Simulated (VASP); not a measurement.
# BaZrO3 (Pm-3m) in VASP: further runs, part 2 of 2

VASP 6.6.1. Earlier steps stand in the parts before.

### 4 Band structure, PBE-EpsX

File POSCAR:

```
BaZrO3                                  
1.0
    4.1893664085      0.0000000000      0.0000000000
    0.0000000000      4.1893664085      0.0000000000
    0.0000000000      0.0000000000      4.1893664085
  Ba              Zr              O             
     1     1     3
Direct
     0.0000000000000000    0.0000000000000000    0.0000000000000000
     0.5000000000000000    0.5000000000000000    0.5000000000000000
     0.0000000000000000    0.5000000000000000    0.5000000000000000
     0.5000000000000000    0.0000000000000000    0.5000000000000000
     0.5000000000000000    0.5000000000000000    0.0000000000000000
```

File INCAR.step1:

```
ALGO = Normal ; EDIFF = 1E-8
ENCUT = 520 ; GGA = PE
ISIF = 2 ; ISMEAR = 0
KPAR = 4 ; LASPH = T
LCHARG = F ; LEPSILON = T
LMAXMIX = 4 ; LREAL = F
LWAVE = F ; NELM = 80
PREC = Accurate ; SIGMA = 0.03
```

File KPOINTS.step1:

```
Automatic mesh
0
G
  6 6 6
  0 0 0
```

File INCAR.step2:

```
ALGO = Normal ; EDIFF = 1E-5
ENCUT = 520 ; GGA = PE
ISIF = 2 ; ISMEAR = 0
KPAR = 4 ; LASPH = T
LCHARG = F ; LMAXMIX = 4
LREAL = F ; LWAVE = T
NELM = 80 ; PREC = Accurate
SIGMA = 0.03
```

File KPOINTS.step2:

```
k-points
0
Gamma
  4 4 4
```

File INCAR.step3:

```
AEXX = 0.205 ; ALGO = Normal
EDIFF = 1E-6 ; ENCUT = 520
GGA = PE ; HFRCUT = -1
ISIF = 2 ; ISMEAR = 0
ISTART = 1 ; KPAR = 4
LASPH = T ; LCHARG = F
LHFCALC = T ; LMAXMIX = 4
LREAL = F ; LWAVE = F
NELM = 80 ; PREC = Accurate
PRECFOCK = Fast ; SIGMA = 0.03
```

File KPOINTS.step3:

```
k-points
0
Gamma
  4 4 4
```

File KPOINTS_OPT:

```
explicit points
4
Reciprocal
 0.0000000000  0.0000000000  0.0000000000 1
 0.5000000000  0.5000000000  0.0000000000 1
 0.5000000000  0.5000000000  0.5000000000 1
 0.0000000000  0.5000000000  0.0000000000 1
```

Potentials or basis: VASP PAW PBE potentials, release 64 (Ba_sv, Zr_sv, O).

Launch:

```
cat potpaw_PBE.64/Ba_sv/POTCAR potpaw_PBE.64/Zr_sv/POTCAR potpaw_PBE.64/O/POTCAR > POTCAR
cp INCAR.step1 INCAR
cp KPOINTS.step1 KPOINTS
mpirun -np 4 vasp_std > vasp.out
cp INCAR.step2 INCAR
cp KPOINTS.step2 KPOINTS
mpirun -np 4 vasp_std > vasp.out
cp INCAR.step3 INCAR
cp KPOINTS.step3 KPOINTS
mpirun -np 4 vasp_std > vasp.out
```

OUTCAR:

```text
AEXX = 0.205
   EDIFF = 1E-6
   ENCUT = 520
   GGA = PE
   ISIF = 2
   ISMEAR = 0
   ISTART = 1
   LASPH = T
   LHFCALC = T
   LREAL = F
   NELM = 80
   PREC = Accurate
   PRECFOCK = Fast

 ion  position               nearest neighbor table
   1  0.000  0.000  0.000-   3 2.96   4 2.96   5 2.96   3 2.96   4 2.96   3 2.96   5 2.96   3 2.96
                             4 2.96   5 2.96   4 2.96   5 2.96   2 3.63   2 3.63   2 3.63   2 3.63
   2  0.500  0.500  0.500-   3 2.09   4 2.09   5 2.09   5 2.09   4 2.09   3 2.09   1 3.63   1 3.63
                             1 3.63   1 3.63   1 3.63   1 3.63   1 3.63   1 3.63
   3  0.000  0.500  0.500-   2 2.09   2 2.09   1 2.96   1 2.96   1 2.96   1 2.96
   4  0.500  0.000  0.500-   2 2.09   2 2.09   1 2.96   1 2.96   1 2.96   1 2.96
   5  0.500  0.500  0.000-   2 2.09   2 2.09   1 2.96   1 2.96   1 2.96   1 2.96

  LATTYP: Found a simple cubic cell.
 ALAT       =     4.1893664085

  Lattice vectors:

 A1 = (   4.1893664085,   0.0000000000,   0.0000000000)
 A2 = (   0.0000000000,   4.1893664085,   0.0000000000)
 A3 = (   0.0000000000,   0.0000000000,   4.1893664085)

Analysis of symmetry for initial positions (statically):
=====================================================================
 Subroutine PRICEL returns:
 Original cell was already a primitive cell.

 Routine SETGRP: Setting up the symmetry group for a
 simple cubic supercell.

 Subroutine GETGRP returns: Found 48 space group operations
 (whereof 48 operations were pure point group operations)
 out of a pool of 48 trial point group operations.

The static configuration has the point symmetry O_h .

Analysis of symmetry for dynamics (positions and initial velocities):
=====================================================================
 Subroutine PRICEL returns:
 Original cell was already a primitive cell.

 Routine SETGRP: Setting up the symmetry group for a
 simple cubic supercell.

[... 123 lines left out ...]
   ENCUT4O =  -1.0   cutoff for four orbital integrals eV
   NKREDX  =     1    reduce k-point grid by
   NKREDY  =     1    reduce k-point grid by
   NKREDZ  =     1    reduce k-point grid by
   AEXX    =    0.2050 exact exchange contribution
   HFSCREEN=    0.0000 screening length (either q_TF or 0.3 A-1)
   HFSCREENC=   0.0000 screening length for correlation (either q_TF or 0.3 A-1)
   ENCUTFOCK=  -1.0 apply spherical cutoff to Coloumb kernel
   IVDW    =     0    specifies the selected vdW correction
   LEPSILON=     F    determine dielectric tensor
   LRPA    =     F    only Hartree local field effects (RPA)
 non-spin polarized calculation
 Gauss-broadening in eV      SIGMA  =   0.03
  energy-cutoff  :      520.00
  volume of cell :       73.53
 maximum number of plane-waves:      2000
 NGX is ok and might be reduce to    32
  NGX = 18; NGY = 18; NGZ = 18

 number of electron      40.0000001 magnetization

 Free energy of the ion-electron system (eV)
  ---------------------------------------------------
  ext. energy  EPLUGINS =         0.00000000
  ---------------------------------------------------
  free energy    TOTEN  =       -50.55052139 eV

  energy without entropy =      -50.55052139  energy(sigma->0) =      -50.55052139

 E-fermi :   2.7824     XC(G=0):  -8.8952

 val. band max:        2.6382070285   @ k =   0.5000   0.5000   0.5000
 cond. band min:       7.6472587846   @ k =   0.0000   0.0000   0.0000
 fundamental gap:      5.0090517561
 Fermi energy:         2.7823785893

 k-point     1 :       0.0000    0.0000    0.0000
  band No.  band energies     occupation
      1     -46.7799      2.00000
      2     -23.8145      2.00000
      3     -23.8050      2.00000
      4     -23.8050      2.00000
      5     -23.8050      2.00000
      6     -15.0693      2.00000
[... 259 lines left out ...]
     23      10.5043      0.00000
     24      11.8027      0.00000

------------------------ aborting loop because EDIFF is reached ----------------------------------------

  FORCE on cell =-STRESS in cart. coord.  units (eV):
  Direction    XX          YY          ZZ          XY          YZ          ZX
  --------------------------------------------------------------------------------------
  -------------------------------------------------------------------------------------
  Total        0.9363965      0.9363965      0.9363965     -0.0000000     -0.0000000      0.0000000
  in kB       20.4044705     20.4044705     20.4044705     -0.0000000     -0.0000000      0.0000000
  external PRESSURE =      20.4044705 kB  Pullay stress =       0.0000000 kB

 VOLUME and BASIS-vectors are now :
 -----------------------------------------------------------------------------
  energy-cutoff  :      520.00
  volume of cell :       73.53
      direct lattice vectors                 reciprocal lattice vectors
     4.189366408  0.000000000  0.000000000     0.238699579  0.000000000  0.000000000
     0.000000000  4.189366408  0.000000000     0.000000000  0.238699579  0.000000000
     0.000000000  0.000000000  4.189366408     0.000000000  0.000000000  0.238699579

 POSITION                                       TOTAL-FORCE (eV/Angst)
 -----------------------------------------------------------------------------------
      0.00000      0.00000      0.00000         0.000000      0.000000      0.000000
      2.09468      2.09468      2.09468         0.000000      0.000000      0.000000
      0.00000      2.09468      2.09468         0.000000      0.000000      0.000000
      2.09468      0.00000      2.09468         0.000000      0.000000      0.000000
      2.09468      2.09468      0.00000         0.000000      0.000000      0.000000
 -----------------------------------------------------------------------------------
    total drift:                                0.000000      0.000001      0.000000

  FREE ENERGIE OF THE ION-ELECTRON SYSTEM (eV)
  ---------------------------------------------------
  free  energy   TOTEN  =       -50.5505213918 eV

  energy  without entropy=      -50.5505213918  energy(sigma->0) =      -50.55052139
```

Wall time 5.5 min (4 MPI ranks of Intel Xeon 6975P-C (Granite Rapids), shared host); peak memory 0.38 GiB.

Results:

```
Free energy             : -50.5505 eV
Pressure                : 2.0 GPa
Band gap on the k mesh  : 5.01 eV, indirect (least direct gap 5.29 eV)
Band gap along the path : 5.01 eV, indirect (least direct gap 5.29 eV)
```

Levels at points of the mesh, in eV from the valence-band top:
```tsv
k point	band 18	band 19	band 20	band 21	band 22	band 23
(0.00, 0.00, 0.00)	-0.28	-0.28	-0.28	5.01	5.01	5.01
(0.50, 0.00, 0.00)	-1.76	-0.55	-0.55	5.49	7.74	7.74
(0.50, 0.50, 0.00)	-0.99	-0.94	-0.08	7.69	7.69	8.46
(0.50, 0.50, 0.50)	0.00	0.00	0.00	7.87	7.87	7.87
```

Caveat: the PAW data sets were made with another functional, which shifts forces and pressure a little; spin-orbit coupling is left out, which moves the levels of the heavy elements.

### 5 Phonons, PBEsol

POSCAR, as its differences from that of step 4:

```diff
@@ -1,2 +1,2 @@
-BaZrO3                                  
+BaZrO3
 1.0
@@ -5,3 +5,3 @@
     0.0000000000      0.0000000000      4.1893664085
-  Ba              Zr              O             
+  Ba              Zr              O
      1     1     3
```

File INCAR.step1:

```
  PREC = Accurate
  ENCUT = 600
  EDIFF = 1E-8
  ISMEAR = 0
  SIGMA = 0.03
  LREAL = False
  LASPH = True
  NELM = 80
  ALGO = Normal
  ISIF = 3
  LWAVE = False
  LCHARG = False
  GGA = PS
  KPAR = 2
  IBRION = 2
  NSW = 40
  EDIFFG = -0.002
```

File INCAR.step2:

```
  PREC = Accurate
  ENCUT = 600
  EDIFF = 1E-8
  ISMEAR = 0
  SIGMA = 0.03
  LREAL = False
  LASPH = True
  NELM = 80
  ALGO = Normal
  ISIF = 2
  LWAVE = False
  LCHARG = False
  GGA = PS
  KPAR = 2
  IBRION = 6
  NFREE = 2
  POTIM = 0.015
  NSW = 1
```

File KPOINTS:

```
regular mesh
0
Gamma
  6 6 6
```

Potentials or basis: VASP PAW PBE potentials, release 64 (Ba_sv, Zr_sv, O).

Launch:

```
cat potpaw_PBE.64/Ba_sv/POTCAR potpaw_PBE.64/Zr_sv/POTCAR potpaw_PBE.64/O/POTCAR > POTCAR
cp INCAR.step1 INCAR
mpirun -np 2 vasp_std > vasp.out
cp CONTCAR POSCAR
cp INCAR.step2 INCAR
mpirun -np 2 vasp_std > vasp.out
```

OUTCAR:

```text
PREC = Accurate
   ENCUT = 600
   EDIFF = 1E-8
   ISMEAR = 0
   LREAL = False
   LASPH = True
   NELM = 80
   ISIF = 2
   GGA = PS
   IBRION = 6
   NFREE = 2
   POTIM = 0.015
   NSW = 1

 ion  position               nearest neighbor table
   1  0.000  0.000  0.000-   3 2.96   4 2.96   5 2.96   3 2.96   4 2.96   3 2.96   5 2.96   3 2.96
                             4 2.96   5 2.96   4 2.96   5 2.96   2 3.63   2 3.63   2 3.63   2 3.63
   2  0.500  0.500  0.500-   3 2.09   4 2.09   5 2.09   5 2.09   4 2.09   3 2.09   1 3.63   1 3.63
                             1 3.63   1 3.63   1 3.63   1 3.63   1 3.63   1 3.63
   3  0.000  0.500  0.500-   2 2.09   2 2.09   1 2.96   1 2.96   1 2.96   1 2.96
   4  0.500  0.000  0.500-   2 2.09   2 2.09   1 2.96   1 2.96   1 2.96   1 2.96
   5  0.500  0.500  0.000-   2 2.09   2 2.09   1 2.96   1 2.96   1 2.96   1 2.96

  LATTYP: Found a simple cubic cell.
 ALAT       =     4.1893664085

  Lattice vectors:

 A1 = (   4.1893664085,   0.0000000000,   0.0000000000)
 A2 = (   0.0000000000,   4.1893664085,   0.0000000000)
 A3 = (   0.0000000000,   0.0000000000,   4.1893664085)

Analysis of symmetry for initial positions (statically):
=====================================================================
 Subroutine PRICEL returns:
 Original cell was already a primitive cell.

 Routine SETGRP: Setting up the symmetry group for a
 simple cubic supercell.

 Subroutine GETGRP returns: Found 48 space group operations
 (whereof 48 operations were pure point group operations)
 out of a pool of 48 trial point group operations.

The static configuration has the point symmetry O_h .

Analysis of symmetry for dynamics (positions and initial velocities):
=====================================================================
 Subroutine PRICEL returns:
 Original cell was already a primitive cell.

 Routine SETGRP: Setting up the symmetry group for a
 simple cubic supercell.

 Subroutine GETGRP returns: Found 48 space group operations
 (whereof 48 operations were pure point group operations)
 out of a pool of 48 trial point group operations.

The dynamic configuration has the point symmetry O_h .

 Subroutine INISYM returns: Found 48 space group operations
 (whereof 48 operations are pure point group operations),
 and found     1 'primitive' translations

----------------------------------------------------------------------------------------

                                     Primitive cell

  volume of cell :      73.5267

  direct lattice vectors                    reciprocal lattice vectors
     4.189366408  0.000000000  0.000000000     0.238699579  0.000000000  0.000000000
     0.000000000  4.189366408  0.000000000     0.000000000  0.238699579  0.000000000
     0.000000000  0.000000000  4.189366408     0.000000000  0.000000000  0.238699579

  length of vectors
     4.189366408  4.189366408  4.189366408     0.238699579  0.238699579  0.238699579
[... 123 lines left out ...]

 number of electron      40.0000009 magnetization

 Free energy of the ion-electron system (eV)
  ---------------------------------------------------
  ext. energy  EPLUGINS =         0.00000000
  ---------------------------------------------------
  free energy    TOTEN  =       -43.62934973 eV

  energy without entropy =      -43.62934973  energy(sigma->0) =      -43.62934973

------------------------ aborting loop because EDIFF is reached ----------------------------------------

  FORCE on cell =-STRESS in cart. coord.  units (eV):
  Direction    XX          YY          ZZ          XY          YZ          ZX
  --------------------------------------------------------------------------------------
  -------------------------------------------------------------------------------------
  Total        0.0012093      0.0012093      0.0012093      0.0000000      0.0000000     -0.0000000
  in kB        0.0263501      0.0263501      0.0263501      0.0000000      0.0000000     -0.0000000
  external PRESSURE =       0.0263501 kB  Pullay stress =       0.0000000 kB
[... 299 lines left out ...]
--------------------------------------- Ionic step        9  -------------------------------------------

 number of electron      40.0000008 magnetization

 Free energy of the ion-electron system (eV)
  ---------------------------------------------------
  ext. energy  EPLUGINS =         0.00000000
  ---------------------------------------------------
  free energy    TOTEN  =       -43.62906234 eV

  energy without entropy =      -43.62906234  energy(sigma->0) =      -43.62906234

 E-fermi :   3.8914     XC(G=0): -11.0286

 val. band max:        3.6432212094   @ k =   0.5000   0.5000   0.5000
 cond. band min:       6.7535525728   @ k =   0.0000   0.0000   0.0000
 fundamental gap:      3.1103313634
 Fermi energy:         3.8913544488

 k-point     1 :       0.0000    0.0000    0.0000
  band No.  band energies     occupation
      1     -43.2236      2.00000
      2     -21.5919      2.00000
      3     -21.4358      2.00000
      4     -21.4358      2.00000
      5     -21.4358      2.00000
      6     -12.6485      2.00000
[... 637 lines left out ...]
     23       8.6215      0.00000
     24       9.5310      0.00000

 [... further k-points ...]

------------------------ aborting loop because EDIFF is reached ----------------------------------------

  FORCE on cell =-STRESS in cart. coord.  units (eV):
  Direction    XX          YY          ZZ          XY          YZ          ZX
  --------------------------------------------------------------------------------------
  -------------------------------------------------------------------------------------
  Total       -0.0016261      0.0019314      0.0014408      0.0000000      0.0000000      0.0000000
  in kB       -0.0354330      0.0420857      0.0313954      0.0000000      0.0000000      0.0000000
  external PRESSURE =       0.0126827 kB  Pullay stress =       0.0000000 kB
[... 20 lines left out ...]
  FREE ENERGIE OF THE ION-ELECTRON SYSTEM (eV)
  ---------------------------------------------------
  free  energy   TOTEN  =       -43.6290623401 eV

  energy  without entropy=      -43.6290623401  energy(sigma->0) =      -43.62906234

 INTERNAL STRAIN TENSORS FROM DISPLACED ATOMS
 ============================================

 INTERNAL STRAIN TENSOR FOR ION    1 for displacements in x,y,z  (eV/Angst):
          X           Y           Z          XY          YZ          ZX
  --------------------------------------------------------------------------------
  x     0.00000     0.00000     0.00000     0.00000     0.00000     0.00000
  y     0.00000     0.00000     0.00000     0.00000     0.00000     0.00000
  z     0.00000     0.00000     0.00000     0.00000     0.00000     0.00000

 INTERNAL STRAIN TENSOR FOR ION    5 for displacements in x,y,z  (eV/Angst):
          X           Y           Z          XY          YZ          ZX
  --------------------------------------------------------------------------------
  x     0.00000     0.00000     0.00000     0.00000     0.00000     0.00000
  y     0.00000     0.00000     0.00000     0.00000     0.00000     0.00000
  z     0.00000     0.00000     0.00000     0.00000     0.00000     0.00000

 Eigenvectors and eigenvalues of the dynamical matrix
 ----------------------------------------------------

   1 f  =   14.996351 THz    94.224854 2PiTHz  500.224433 cm-1    62.019897 meV
             X         Y         Z           dx          dy          dz
      0.000000  0.000000  0.000000    -0.027495   -0.000355   -0.000000
      2.094683  2.094683  2.094683    -0.129740   -0.001676   -0.000000
      0.000000  2.094683  2.094683     0.918043   -0.003410    0.000000
      2.094683  0.000000  2.094683    -0.264047    0.011858   -0.000000
      2.094683  2.094683  0.000000    -0.264047   -0.003410    0.000000
[... 105 lines left out ...]
  15 f/i=    0.004449 THz     0.027954 2PiTHz    0.148402 cm-1     0.018400 meV
             X         Y         Z           dx          dy          dz
      0.000000  0.000000  0.000000     0.435429   -0.554308   -0.031018
      2.094683  2.094683  2.094683     0.354187   -0.450886   -0.025231
      0.000000  2.094683  2.094683     0.148255   -0.188459   -0.010546
      2.094683  0.000000  2.094683     0.148041   -0.188730   -0.010546
      2.094683  2.094683  0.000000     0.148041   -0.188459   -0.010561

 ELASTIC MODULI CONTR FROM IONIC RELAXATION (kBar)
 Direction    XX          YY          ZZ          XY          YZ          ZX
 --------------------------------------------------------------------------------
 XX           0.0000      0.0000      0.0000      0.0000      0.0000      0.0000
 YY           0.0000      0.0000      0.0000      0.0000      0.0000      0.0000
 ZZ           0.0000      0.0000      0.0000      0.0000      0.0000      0.0000
 XY           0.0000      0.0000      0.0000      0.0000      0.0000      0.0000
 YZ           0.0000      0.0000      0.0000      0.0000      0.0000      0.0000
 ZX           0.0000      0.0000      0.0000      0.0000      0.0000      0.0000
 --------------------------------------------------------------------------------
```

It took 4.3 min on 2 MPI ranks of Intel Xeon Platinum 8259CL at 2.50GHz (Skylake/Cascade Lake), shared host; peak memory 0.37 GiB.

Results:

```
Highest phonon frequency at Γ, LO-TO splitting left out : 500 cm⁻¹
```

Phonon frequencies in cm⁻¹ (negative: imaginary):
```
              q point                                            frequencies
(0.000, 0.000, 0.000)  0 0 0 102 102 102 185 185 185 192 192 192 500 500 500
```

Caveat: the PAW data sets were made with another functional, which shifts forces and pressure a little.

### 6 Overview

```csv
task,level,k mesh,cutoff (eV),grid for exact exchange (PRECFOCK),screening parameter,exchange at q = 0,share of exact exchange,by perturbation theory,gap on the mesh (eV),pressure (GPa)
band structure,HSE06,4 × 4 × 4,520,Fast,0.2 1/A,-,-,-,4.70,1.4
band structure,PBE0,4 × 4 × 4,520,Fast,-,truncated,-,-,5.43,1.4
band structure,PBE-EpsX,4 × 4 × 4,520,Fast,-,truncated,0.205,-,5.01,2.0
phonons,PBEsol,6 × 6 × 6,600,-,-,-,-,no,-,-
```

Alike in all rows: potentials or basis VASP PAW PBE potentials, release 64 (Ba_sv, Zr_sv, O); no spin polarisation; cell as given; smearing gaussian 0.03 eV.

On the cell as given the gap runs from 4.70 eV (HSE06) to 5.43 eV (PBE0). The pressure there spans 1.4 GPa (PBE0) to 2.0 GPa (PBE-EpsX); a positive pressure means that this level wants a larger cell, a negative one a smaller.

Caveats: the PAW data sets were made with another functional, which shifts forces and pressure a little; spin-orbit coupling is left out, which moves the levels of the heavy elements (some runs).

Total energies depend on the potentials used, so only differences within one code and one set of settings carry meaning.
